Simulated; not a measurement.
All numbers below come from DFT PBE, scalar-relativistic, plane waves, PAW. All cells share a 420 eV cutoff and Γ-centred k meshes spaced at most 0.3 Å⁻¹ (0.19 for metals, 2π included).

Temperature and zero-point effects are left out. The comparison covers the computed candidates alone. For metals, differences of a few meV/atom aren't resolved. No run is spin-polarised.

4 distinct structures were compared, and only named types are asked about.

**Question.** Which is lower for Ca3Pd2, the tetradymite or the A-type sesquioxide structure, and by how much?

**Answer.** The A-type sesquioxide structure, by 139 meV/atom. It takes 26.6 Å³/atom against 30.0.

**Question.** Which is lower for Ca3Pd2, the corundum or the tetradymite structure, and by how much?

**Answer.** The corundum structure, by 93 meV/atom. It takes 28.9 Å³/atom against 30.0.

**Question.** Which is lower for Ca3Pd2, the corundum or the A-type sesquioxide structure, and by how much?

**Answer.** The A-type sesquioxide structure, by 47 meV/atom. It takes 26.6 Å³/atom against 28.9.

Cost: 6 of the runs behind this (PBE cell relaxation) took 4.3 s to 4.9 min of wall time each (median 2.2 min), on 1 to 4 threads of various AMD EPYC, Arm Neoverse and Intel Xeon processors. The hosts were shared, and the program was a development build.
